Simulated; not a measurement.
**ScPt3: convergence with xc grid**

Input of the first run (xc grid 1); the others differ in this setting and in those tied to it:

input.yaml

```yaml
crystal:
  lattice:
    - [3.958, 0.0, 0.0]
    - [0.0, 3.958, 0.0]
    - [0.0, 0.0, 3.958]
  atoms:
    - { symbol: Pt, position: [0.5, 0.5, 0.0] }
    - { symbol: Pt, position: [0.5, 0.0, 0.5] }
    - { symbol: Pt, position: [0.0, 0.5, 0.5] }
    - { symbol: Sc, position: [0.0, 0.0, 0.0] }
hamiltonian:
  xc: r2scan
  pseudopotentials: { kind: paw_fr }
magnetization:
  noncollinear: true
  spin_orbit: true
kpoints:
  mp_grid: { grid: [6, 6, 6] }
scf:
  occupations: { method: fermi_dirac, width: 0.05 }
output:
  forces: true
  stress: true
  eigenvalues: true
basis:
  xc_grid: 1
```

Potentials or basis: built-in PAW.

Command:

```console
$ dft run input.yaml --threads 2 --pin off --max-ram 5632MiB --backend cpu --events-out ev --progress --plain --runs-dir out
```

Hardware: 2 threads of Arm Neoverse V1 (shared host).

| xc grid | energy less the tightest run, at zero smearing (meV/atom) | SCF cycles | CPU time (s) | peak memory (GiB) |
| --- | --- | --- | --- | --- |
| 1 | -0.28 | 11 | 56 | 0.69 |
| 2 | -0.01 | 11 | 56 | 0.7 |
| 3 | 0.00 | 11 | 56 | 0.72 |
| 4 | 0.00 | 11 | 60 | 0.77 |
| 5 | 0.00 | 11 | 63 | 0.84 |

Against the tightest run, the energy stays within 1 meV/atom from 1 on. The tightest run that finished is the yardstick and may itself not be fully converged.
